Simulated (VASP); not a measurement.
Wanted: the native input for a VASP 6.6.1 run.

* Task: band structure
* Functional: PBE
* Potentials or basis: VASP PAW PBE potentials, release 54 (Sn, Sr_sv, O)
* Cutoff: 500 eV
* k mesh: 5 × 5 × 5
* Occupations: fermi-dirac, width 0.05 eV
* Spin: no spin polarisation
* Further INCAR settings: ALGO = Fast; EDIFF = 1e-07

The system is Sr3SnO.

```
Sn Sr O
1.0
     5.12000    0.00000    0.00000
     0.00000    5.12000    0.00000
     0.00000    0.00000    5.12000
Sn Sr O
1 3 1
Direct
  0.00000 0.00000 0.00000
  0.50000 0.50000 0.00000
  0.50000 0.00000 0.50000
  0.00000 0.50000 0.50000
  0.50000 0.50000 0.50000
```

The input as run:

POSCAR

```
Sr3SnO
1.0
    5.1200000000      0.0000000000      0.0000000000
    0.0000000000      5.1200000000      0.0000000000
    0.0000000000      0.0000000000      5.1200000000
Sn Sr O
1 3 1
Direct
    0.0000000000      0.0000000000      0.0000000000
    0.5000000000      0.5000000000      0.0000000000
    0.5000000000      0.0000000000      0.5000000000
    0.0000000000      0.5000000000      0.5000000000
    0.5000000000      0.5000000000      0.5000000000
```

INCAR.step1

```
SYSTEM = Sr3SnO
PREC     = Accurate       ! precision mode
ENCUT    = 500            ! plane-wave cutoff, eV
EDIFF    = 1E-7           ! SCF threshold, eV
ISMEAR   = -1             ! smearing method
SIGMA    = 0.05           ! smearing width, eV
LREAL    = .FALSE.        ! projectors in reciprocal space
LASPH    = .TRUE.         ! aspherical terms in the spheres
NELM     = 100            ! most SCF steps
ALGO     = Fast           ! electronic algorithm
ISIF     = 2              ! what is computed and relaxed
LWAVE    = .FALSE.        ! write WAVECAR
LCHARG   = .TRUE.         ! write CHGCAR
GGA      = PE             ! functional
```

KPOINTS.step1

```
Automatic mesh
0
G
  5 5 5
  0 0 0
```

INCAR.step2

```
SYSTEM = Sr3SnO
PREC     = Accurate       ! precision mode
ENCUT    = 500            ! plane-wave cutoff, eV
EDIFF    = 1E-7           ! SCF threshold, eV
ISMEAR   = 0              ! smearing method
SIGMA    = 0.05           ! smearing width, eV
LREAL    = .FALSE.        ! projectors in reciprocal space
LASPH    = .TRUE.         ! aspherical terms in the spheres
NELM     = 100            ! most SCF steps
ALGO     = Fast           ! electronic algorithm
ISIF     = 2              ! what is computed and relaxed
LWAVE    = .FALSE.        ! write WAVECAR
LCHARG   = .FALSE.        ! write CHGCAR
GGA      = PE             ! functional
ICHARG   = 11             ! starting density
```

KPOINTS.step2

```
path GXMGRX,MR
10
line-mode
reciprocal
 0.0000000000  0.0000000000  0.0000000000  G
 0.0000000000  0.5000000000  0.0000000000  X

 0.0000000000  0.5000000000  0.0000000000  X
 0.5000000000  0.5000000000  0.0000000000  M

 0.5000000000  0.5000000000  0.0000000000  M
 0.0000000000  0.0000000000  0.0000000000  G

 0.0000000000  0.0000000000  0.0000000000  G
 0.5000000000  0.5000000000  0.5000000000  R

 0.5000000000  0.5000000000  0.5000000000  R
 0.0000000000  0.5000000000  0.0000000000  X

 0.5000000000  0.5000000000  0.0000000000  M
 0.5000000000  0.5000000000  0.5000000000  R
```

Potentials or basis: VASP PAW PBE potentials, release 54 (Sn, Sr_sv, O).

The run is started by

```console
$ cat potpaw_PBE.54/Sn/POTCAR potpaw_PBE.54/Sr_sv/POTCAR potpaw_PBE.54/O/POTCAR > POTCAR
$ cp INCAR.step1 INCAR
$ cp KPOINTS.step1 KPOINTS
$ mpirun -np 1 vasp_std > vasp.out
$ cp INCAR.step2 INCAR
$ cp KPOINTS.step2 KPOINTS
$ mpirun -np 1 vasp_std > vasp.out
```

Results of the run:

The band gap along the path is none (metal or under the smearing width).

Caveat: the log is that of the step along the path at fixed density, whose energy, stress, charges and moments have no meaning; spin-orbit coupling is left out, which moves the levels of the heavy elements.

Wall time 7.2 min on 1 thread of Intel(R) Xeon(R) Platinum 8488C (Sapphire Rapids), with other jobs on the host, peak memory 0.34 GiB.
